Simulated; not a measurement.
# NbRu (Pm-3m) in the unnamed code: a series of runs

Aim: see how the results for NbRu move with the level of theory and the settings. Levels: HSE06, HSE03, HSEsol. Tasks: band structure.

Program: the unnamed code. These are calculated values, not measurements. Logs are shortened: lines on timing, memory, paths and dates and some standing lists are left out, and cuts for length are marked.

## Step 1: Starting point

The structure is cubic, space group Pm-3m (No. 221). The conventional cell has a = 3.184 Å, b = 3.184 Å, c = 3.184 Å, α = 90.00°, β = 90.00°, γ = 90.00°. Ru (site symmetry m-3m) is surrounded by 8 Nb at 2.76 Å. Nb (site symmetry m-3m) has 8 Ru at 2.76 Å as nearest neighbours.

## Step 2: Band structure, HSE06

File input:

```
crystal:
  lattice:
    - [3.184, 0.0, 0.0]
    - [0.0, 3.184, 0.0]
    - [0.0, 0.0, 3.184]
  atoms:
    - { symbol: Ru, position: [0.5, 0.5, 0.5] }
    - { symbol: Nb, position: [0.0, 0.0, 0.0] }
hamiltonian:
  xc: hse06
  pseudopotentials: { kind: paw }
kpoints:
  mp_grid: { grid: [4, 4, 4] }
  band_path:
    path:
      - [[0.0, 0.0, 0.0], [0.0, 0.5, 0.0], [0.5, 0.5, 0.0], [0.0, 0.0, 0.0], [0.5, 0.5, 0.5], [0.0, 0.5, 0.0]]
      - [[0.5, 0.5, 0.0], [0.5, 0.5, 0.5]]
    npoints: 4
scf:
  occupations: { method: fermi_dirac, width: 0.05 }
  n_extra_bands: 6
output:
  forces: true
  stress: true
  eigenvalues: true
  fatbands: false
```

Potentials or basis: unnamed-code PAW.

Standard output:

```text
Warning: output.stress: scf.convergence.dr2_threshold = 1e-7 eV (the SCF's general default) is looser than the 2e-10 eV advised for a printed stress (1e-10 eV for each atom of the cell: 2). What an SCF threshold leaves in a stress goes as its square root, and in the free energy as the threshold itself, and one threshold admits the most on a small cell: of the crystals measured, under no hybrid functional and no lock of the moments, on runs that ended without the residual-converged pass, on stresses that held no estimate of that error, the worst erred by over 100 MPa in a component at 1e-7 eV an atom and by under 5 at 1e-10. Set scf.convergence.dr2_threshold to 2e-10 eV or tighter. The threshold is an SCF's pass mark: one that does not reach it within its budget of iterations ends unconverged, or closes short of it on a stop that the run arms, and scf.convergence.dr2_threshold's page says what that costs each kind of run
Warning: output.stress: scf.exx.energy_threshold = 1e-6 eV is looser than the 2e-8 eV advised for a stress under a hybrid functional (1e-8 eV for each atom of the cell: 2). Every SCF of the exchange loop can meet its threshold on dr2 while the loop round them stops early: no threshold on dr2 bounds what that leaves in the stress. Set scf.exx.energy_threshold to 2e-8 eV or tighter. The threshold is the loop's pass mark: a loop that does not reach it within its budget of cycles ends unconverged, and scf.exx.energy_threshold's page has the law
scf.n_extra_bands = 6 over 15 filled bands (N_el = 29.0): the run solves 21 bands
GPUs: using 1 of 1 available (devices: 1).
Engine: dft, x86_64-unknown-linux-gnu
Pseudopotentials: kind: paw
Pseudopotential: Ru, paw, valence charge 16, recommended cutoff 420 eV (normal), Ru.paw
Pseudopotential: Nb, paw, valence charge 13, recommended cutoff 420 eV (normal), Nb.paw
Functional definition: HSE06
  parameter a = 0.25
  parameter omega = 0.11/bohr
  exchange = pbe_x - a*pbe_x_sr(omega) + a*exact_x_sr(omega)
  correlation = pbe_c
device memory: the entry about to start is reckoned to put 0.5 GiB on a device that reports 38.3 GiB free (of which the cap on the GPU budget leaves the run 18.0 GiB)
GPU FFT provider: cuFFT
GPU libraries: cuBLAS 13.8.2, cuFFT 12.4.0, cuSOLVER 12.3.4
Crystal: 2 atoms, lattice volume = 32.279 Å³
Basis set: ecut = 420 eV, 619 PW (Γ), exchange–correlation on 48×48×48 points (8 copies of the dense FFT grid, shifted against one another)
Bands: 21, of which v1, the nominal top of the filled ones, is band 15 counted from 1 (14 counted from 0)
Symmetry: 48 space group operations
Space group: Pm-3m (ITA 221), of the structure as read, at distance tolerance 3.2e-5 Å
k-points: 10 of 64
Non-local potential: Ru, projectors of the file, l = 0: 3, l = 1: 2, l = 2: 2, l = 3: 1
Non-local potential: Nb, projectors of the file, l = 0: 3, l = 1: 2, l = 2: 2, l = 3: 1
PAW form: soft (Blöchl's): semilocal exchange-correlation on the pseudo side does not see the compensation charge
PAW frozen core: Ru, regenerated for the run's functional, and the local potential with it (the file was generated under x = pbe(κ = 0.804, μ = 0.2195149727645171), c = pbe(β = 0.06672455060314922))
PAW frozen core: Nb, regenerated for the run's functional, and the local potential with it (the file was generated under x = pbe(κ = 0.804, μ = 0.2195149727645171), c = pbe(β = 0.06672455060314922))
PAW one-centre angular grid: Ru, 590 points (default); XC on 64 Gauss nodes
PAW one-centre angular grid: Nb, 590 points (default); XC on 64 Gauss nodes
Initial density: superposition of atomic densities (neutral atoms: chi_scale 0, normalization atom), corrected by the library's trained network
Initial wavefunctions: pseudopotential atomic-orbital guess
GPU buffer pool allocated for 13824 grid points (all kernels)
GPU transforms: local potential and band sums: pruned to the plane-wave sphere, on 24×24×24
Functional: x = pbe(κ = 0.804, μ = 0.2195149727645171), c = pbe(β = 0.06672455060314922), warm-up for x = pbe(κ = 0.804, μ = 0.2195149727645171) + 0.25 (exact − pbe) at short range (hse, ω = 0.20786987370883472 Å⁻¹), c = pbe(β = 0.06672455060314922); HSE06 as pw.x's `hse` composes it (authors' and Libxc's form: `xc: wpbeh`)
SCF iter   1: F=—  HF=-10431.240079 eV  |F-HF|=—  |Δ(HF+E_count)|=         —  Δρ=3.62e-3  dr2=8.33e-4  ethr=1.77e-3  ⟨swp⟩=6.6  Hψ=788  notcnv=0
preconditioner: auto → none  [metal: Δε(μ)=0.082 eV  Ē_g=6.980 eV  σ=0.050 eV  W_gap=0.39  n_scr=6 (ndim 8)  ℏωp=23.6 eV  f_vac=0.000  D(μ)=4.98/eV (n_scr^D=80)  sad-step TF]
SCF iter   2: F=—  HF=-10431.240776 eV  |F-HF|=—  |Δ(HF+E_count)|=   6.97e-4  Δρ=2.02e-3  dr2=2.99e-4  ethr=2.87e-6  ⟨swp⟩=3.5  Hψ=556  notcnv=0
iter 3 solved again at ethr=6.33e-8 eV; its pass at ethr=1.03e-6 eV (dr2=1.84e-5 eV) is discarded
[... 36 lines left out ...]
GPU buffer pool allocated for 13824 grid points (all kernels)
GPU transforms: local potential and band sums: pruned to the plane-wave sphere, on 24×24×24
Exchange kernel: α = 0.2500, screened, ω = 0.2079 Å⁻¹, Wigner–Seitz truncation, v(0) = 996.4206 eV·Å³, q-mesh 4×4×4, nearest image of the exchange supercell L = 12.74 Å, pair-density grid 15×15×15, without the augmentation charges, whose exchange is taken in its separable form by FFT convolution over the k-point mesh (sized by the pseudopotential files, 24×24×24 at the most), smooth part of the exact exchange by density-matrix convolution in up to 864.0 MiB of GPU memory as planned if the GPU has room (build and FFT work areas not counted)
Frozen-core exchange: fock
SCF iter   1: F=—  HF=-10434.981741 eV  |F-HF|=—  |Δ(HF+E_count)|=         —  Δρ=4.30e-4  dr2=1.09e-4  ethr=4.53e-6  ⟨swp⟩=3.0  Hψ=505  notcnv=0
preconditioner: auto → none  [metal: Δε(μ)=0.067 eV  Ē_g=8.154 eV  σ=0.050 eV  W_gap=0.31  n_scr=6 (ndim 8)  ℏωp=23.6 eV  f_vac=0.000  D(μ)=3.45/eV (n_scr^D=32)]
SCF iter   2: F=—  HF=-10434.981972 eV  |F-HF|=—  |Δ(HF+E_count)|=   2.31e-4  Δρ=2.25e-3  dr2=3.23e-3  ethr=3.28e-7  ⟨swp⟩=3.0  Hψ=416  notcnv=0
SCF iter   3: F=—  HF=-10434.981772 eV  |F-HF|=—  |Δ(HF+E_count)|=   2.00e-4  Δρ=2.87e-4  dr2=3.03e-5  ethr=3.28e-7  ⟨swp⟩=3.0  Hψ=420  notcnv=0
SCF iter   4: F=—  HF=-10434.981798 eV  |F-HF|=—  |Δ(HF+E_count)|=   2.63e-5  Δρ=2.35e-4  dr2=2.01e-5  ethr=1.58e-8  ⟨swp⟩=3.4  Hψ=414  notcnv=0
SCF iter   5: F=—  HF=-10434.981834 eV  |F-HF|=—  |Δ(HF+E_count)|=   3.58e-5  Δρ=8.10e-5  dr2=2.40e-6  ethr=9.98e-9  ⟨swp⟩=4.0  Hψ=503  notcnv=0
SCF iter   6: F=—  HF=-10434.981838 eV  |F-HF|=—  |Δ(HF+E_count)|=   4.51e-6  Δρ=9.21e-6  dr2=2.47e-8  ethr=3.97e-9  ⟨swp⟩=3.9  Hψ=517  notcnv=0
SCF iter   7: F=-10434.981838 eV  HF=-10434.981838 eV  |F-HF|=8.37e-10  |Δ(HF+E_count)|=   6.75e-9  Δρ=1.83e-6  dr2=1.41e-9  ethr=6.46e-11  ⟨swp⟩=4.2  Hψ=520  notcnv=0
SCF 3 converged in 7 iterations: F = -10434.981838 eV  dr2 = 1.41e-9
  Residual-converged pass: ⟨swp⟩=3.0  Hψ=409  notcnv=0  max |occ|·‖R‖ = 2.3e-6 eV (tolerance 2.4e-6 eV)  dr2=1.45e-9  dr2_onsite=6.26e-11  max |Δocc| = 1.8e-11
hybrid outer 2: dexx = +3.386e-4 eV, tail = 9.82e-7 eV, Δε = 2.49e-2 eV (about 1.65e-3 eV left of the loop's levels)
GPU FFT provider: cuFFT
GPU libraries: cuBLAS 13.8.2, cuFFT 12.4.0, cuSOLVER 12.3.4
GPU buffer pool allocated for 13824 grid points (all kernels)
GPU transforms: local potential and band sums: pruned to the plane-wave sphere, on 24×24×24
Exchange kernel: α = 0.2500, screened, ω = 0.2079 Å⁻¹, Wigner–Seitz truncation, v(0) = 996.4206 eV·Å³, q-mesh 4×4×4, nearest image of the exchange supercell L = 12.74 Å, pair-density grid 15×15×15, without the augmentation charges, whose exchange is taken in its separable form by FFT convolution over the k-point mesh (sized by the pseudopotential files, 24×24×24 at the most), smooth part of the exact exchange by density-matrix convolution in up to 864.0 MiB of GPU memory as planned if the GPU has room (build and FFT work areas not counted)
Frozen-core exchange: fock
SCF iter   1: F=—  HF=-10434.981847 eV  |F-HF|=—  |Δ(HF+E_count)|=         —  Δρ=4.12e-5  dr2=5.69e-7  ethr=1.35e-8  ⟨swp⟩=3.2  Hψ=486  notcnv=0
preconditioner: auto → none  [metal: Δε(μ)=0.072 eV  Ē_g=8.157 eV  σ=0.050 eV  W_gap=0.34  n_scr=6 (ndim 8)  ℏωp=23.6 eV  f_vac=0.000  D(μ)=3.55/eV (n_scr^D=56)]
SCF iter   2: F=—  HF=-10434.981848 eV  |F-HF|=—  |Δ(HF+E_count)|=   2.16e-7  Δρ=8.93e-5  dr2=5.42e-6  ethr=1.28e-9  ⟨swp⟩=3.1  Hψ=418  notcnv=0  recentre
SCF iter   3: F=—  HF=-10434.981847 eV  |F-HF|=—  |Δ(HF+E_count)|=   2.37e-7  Δρ=3.05e-5  dr2=3.37e-7  ethr=1.28e-9  ⟨swp⟩=3.0  Hψ=416  notcnv=0
SCF iter   4: F=-10434.981847 eV  HF=-10434.981847 eV  |F-HF|=4.97e-9  |Δ(HF+E_count)|=   9.29e-8  Δρ=4.81e-6  dr2=1.24e-8  ethr=7.30e-10  ⟨swp⟩=2.9  Hψ=383  notcnv=0
SCF 4 converged in 4 iterations: F = -10434.981847 eV  dr2 = 1.24e-8
  Residual-converged pass: ⟨swp⟩=3.1  Hψ=454  notcnv=0  max |occ|·‖R‖ = 2.2e-6 eV (tolerance 2.4e-6 eV)  dr2=1.21e-8  dr2_onsite=6.55e-11  max |Δocc| = 5.7e-11
hybrid outer 3: dexx = +2.764e-7 eV, tail = 3.14e-8 eV, Δε = 8.62e-4 eV (about 2.78e-4 eV left of the loop's levels), ΔF = 4.42e-29 eV/Å (tail 1.43e-29)
device memory: the entry about to start is reckoned to put 0.4 GiB on a device that reports 37.7 GiB free (of which the cap on the GPU budget leaves the run 18.0 GiB)
NSCF: frozen V_eff on 26 k-points, pencils in batches of 32, up to order 96
hybrid SCF converged: 3 outer / 23 inner (+7 warm-up), last move |dexx| = 2.76e-7 eV, tail = 3.14e-8 eV
Stability not checked: this state was not tested for a lower state beside it, because the functional holds exact exchange (a hybrid, or Hartree-Fock), whose exchange loop this test does not read (fock_operator; see scf.lower_state_search)
Free energy (F): -10434.981847 eV
Frozen-core exchange: fock
Harris-Foulkes:  -10434.981848 eV  (|F-HF|=4.97e-9)
Internal energy: -10434.953393 eV  (E = F + TS)
E sigma→0 (E₀):  -10434.967620 eV
Entropy (-TS):   -0.028455 eV (-14.227 meV/atom)
Fermi energy:    20.540297 eV
--- Per-component energies (eV) ---
  E_band       = -213.903747
  E_kinetic    = 907.238172
  E_local      = -2090.620141  (includes V_loc(G=0)·N_el)
  E_nonlocal   = 458.639764
  E_hartree    = 674.364004
  E_xc         = -293.115272
  E_vxc        = -358.853469  (∫ρ·V_xc dr)
  E_exx        = -90.702856  (= α·E_x^exact, valence–valence)
  E_paw        = -6518.750943  (= ΣΔE_a)
  E_vpaw       = -297.631398  (= ΣTr[D̂ρ^β])
  E_aug_tail   = -0.000177  (compensation charges beyond the density's cutoff)
  E_ewald      = -3481.097996
  E_core_change = -0.907948  (= ΣΔE_core)
  E_smearing   = -0.028455  (= −TS)
  E_closure    = -0.000001  (closes the sum)
  Σ components = -10434.981847   (vs F -10434.981847, Δ=0.00e0)
--- Forces (eV/Å), atoms counted from 1 ---
  atom   1  Ru     0.00000000     0.00000000    -0.00000000
  atom   2  Nb     0.00000000    -0.00000000     0.00000000
  max |Σ_I F_I| component: 1.68e-29 eV/Å
--- Stress (GPa, compression-positive) ---
       -9.666131       0.000000      -0.000000
        0.000000      -9.666131      -0.000000
        0.000000       0.000000      -9.666131
  P = ⅓ Tr σ = -9.6661 GPa (-96.661 kbar)
--- Band table (eV; the first three rows and the last of 10) ---
  k-point 0: bands = ["-57.1814", "-39.1040", "-25.7449", "-25.7449", "-25.7449", "-13.5270", "-13.5270", "-13.5270", "11.7983", "13.9774", "13.9774", "17.4807", "17.4807", "17.4807", "21.7406", "21.7406", "24.4336", "24.4336", "24.4336", "29.4137", "29.4137"]
  k-point 1: bands = ["-57.1771", "-39.0903", "-25.8001", "-25.7368", "-25.7368", "-13.7602", "-13.5268", "-13.5268", "13.1762", "14.7291", "14.9987", "17.4057", "17.4057", "17.9204", "20.1637", "22.0333", "22.0333", "22.2451", "23.6012", "26.6394", "33.2248"]
  k-point 2: bands = ["-57.1729", "-39.0766", "-25.8563", "-25.7283", "-25.7283", "-13.9842", "-13.5252", "-13.5252", "15.4353", "15.7175", "16.2416", "17.4513", "17.4513", "17.9278", "18.4899", "20.4165", "20.4165", "21.9411", "22.6688", "25.2755", "35.4272"]
  k-point 9: bands = ["-57.1565", "-39.0034", "-25.8479", "-25.8479", "-25.8479", "-13.8925", "-13.8925", "-13.8925", "16.0532", "16.0532", "16.0532", "17.1658", "17.1658", "17.1658", "20.5699", "20.5699", "24.5237", "24.5237", "28.2960", "30.9054", "30.9054"]
```

Run time: 27 s. Hardware: 1 × NVIDIA H100 80GB HBM3 with 2 threads of AMD EPYC 7R13 (Zen 3), shared host; peak memory 1.5 GiB.

What came out:

| Property | Result |
| --- | --- |
| Free energy | -10434.9818 eV |
| Pressure | -9.7 GPa |
| Band gap on the k mesh | none (metal or under the smearing width) |

Levels at the corners of the path, in eV from the Fermi level:
```csv
point,band 12,band 13,band 14,band 15,band 16,band 17
Γ,-3.06,-3.06,-3.06,1.20,1.20,3.89
X,-3.09,-3.09,-2.61,-2.05,-0.12,-0.12
M,-4.86,-0.12,0.52,0.79,0.79,1.51
Γ,-3.06,-3.06,-3.06,1.20,1.20,3.89
R,-3.37,-3.37,-3.37,0.03,0.03,3.98
X,-3.09,-3.09,-2.61,-2.05,-0.12,-0.12
M,-4.86,-0.12,0.52,0.79,0.79,1.51
R,-3.37,-3.37,-3.37,0.03,0.03,3.98
```

Caveat: the k mesh is coarse (spacing up to 0.49 Å⁻¹), so the values aren't converged, least of all with exact exchange; the PAW data sets come from PBE, with cores solved anew for the run's functional, which leaves a small shift of forces and pressure; the thresholds are loose for stress.

## Step 3: Band structure, HSE03

Edit input of step 2 so:

```diff
@@ -9,3 +9,3 @@
 hamiltonian:
-  xc: hse06
+  xc: { exchange: pbe, correlation: pbe, exx: { coeff: 0.25, omega: 0.3 } }
   pseudopotentials: { kind: paw }
@@ -26 +26,5 @@
   fatbands: false
+  write_density: true
+  write_potential: true
+  elf: true
+  volumetric_format: npy
```

Potentials or basis: unnamed-code PAW.

Wall time 27 s (1 × NVIDIA H100 80GB HBM3 with 2 threads of AMD EPYC 7R13 (Zen 3), shared host); peak memory 1.5 GiB.

Results (log left out):

```
Free energy            : -10435.0710 eV
Pressure               : -9.0 GPa
Band gap on the k mesh : none (metal or under the smearing width)
```

Levels at the corners of the path, in eV from the Fermi level:
```tsv
point	band 10	band 11	band 12	band 13	band 14	band 15	band 16	band 17	band 18	band 19
Γ	-6.35	-6.35	-2.89	-2.89	-2.89	1.15	1.15	3.79	3.79	3.79
X	-4.64	-4.15	-2.91	-2.91	-2.47	-1.90	-0.12	-0.12	1.31	2.05
M	-6.38	-4.66	-4.66	-0.09	0.41	0.84	0.84	1.50	3.72	4.12
Γ	-6.35	-6.35	-2.89	-2.89	-2.89	1.15	1.15	3.79	3.79	3.79
R	-4.29	-4.29	-3.22	-3.22	-3.22	0.01	0.01	3.89	3.89	7.65
X	-4.64	-4.15	-2.91	-2.91	-2.47	-1.90	-0.12	-0.12	1.31	2.05
M	-6.38	-4.66	-4.66	-0.09	0.41	0.84	0.84	1.50	3.72	4.12
R	-4.29	-4.29	-3.22	-3.22	-3.22	0.01	0.01	3.89	3.89	7.65
```

Caveat: the k mesh is coarse (spacing up to 0.49 Å⁻¹), so the values aren't converged, least of all with exact exchange; the PAW data sets come from PBE, with cores solved anew for the run's functional, which leaves a small shift of forces and pressure; the thresholds are loose for stress.

## Step 4: Band structure, HSEsol

Edit input of step 3 so:

```diff
@@ -9,3 +9,6 @@
 hamiltonian:
-  xc: { exchange: pbe, correlation: pbe, exx: { coeff: 0.25, omega: 0.3 } }
+  xc:
+    exchange: hjs_pbesol
+    correlation: pbesol
+    exx: { coeff: 0.25, omega: 0.207 }
   pseudopotentials: { kind: paw }
@@ -26,5 +29 @@
   fatbands: false
-  write_density: true
-  write_potential: true
-  elf: true
-  volumetric_format: npy
```

It took 15 s on 1 × NVIDIA H100 80GB HBM3 with 2 threads of AMD EPYC 7R13 (Zen 3), shared host; peak memory 1.5 GiB.

It converged, with:

| Item | Value |
| --- | --- |
| Free energy | -10348.6523 eV |
| Pressure | -14.4 GPa |
| Band gap on the k mesh | none (metal or under the smearing width) |

Levels at the corners of the path, in eV from the Fermi level:
```csv
point,band 11,band 12,band 13,band 14,band 15,band 16,band 17,band 18
Γ,-6.57,-3.03,-3.03,-3.03,1.21,1.21,3.92,3.92
X,-4.30,-3.05,-3.05,-2.61,-2.01,-0.13,-0.13,1.39
M,-4.85,-4.85,-0.13,0.51,0.79,0.79,1.54,3.81
Γ,-6.57,-3.03,-3.03,-3.03,1.21,1.21,3.92,3.92
R,-4.46,-3.38,-3.38,-3.38,0.01,0.01,4.00,4.00
X,-4.30,-3.05,-3.05,-2.61,-2.01,-0.13,-0.13,1.39
M,-4.85,-4.85,-0.13,0.51,0.79,0.79,1.54,3.81
R,-4.46,-3.38,-3.38,-3.38,0.01,0.01,4.00,4.00
```

Caveat: the k mesh is coarse (spacing up to 0.49 Å⁻¹), so the values aren't converged, least of all with exact exchange; the PAW data sets come from PBE, with cores solved anew for the run's functional, which leaves a small shift of forces and pressure; the thresholds are loose for stress.

## Step 5: Summary

| level | gap on the mesh (eV) | pressure (GPa) |
| --- | --- | --- |
| HSE06 | none | -9.7 |
| HSE03 | none | -9.0 |
| HSEsol | none | -14.4 |

Alike in all rows: task band structure; potentials or basis unnamed-code PAW; no spin polarisation; cell as given; k mesh 4 × 4 × 4; cutoff (eV) 420; smearing fermi-dirac 0.05 eV; the mesh is coarse, so values aren't converged.

Caveats: all runs use coarse meshes; the PAW data sets come from PBE, with cores solved anew for the run's functional, which leaves a small shift of forces and pressure; the thresholds are loose for stress.

Absolute energies hang on the potentials; compare differences alone.
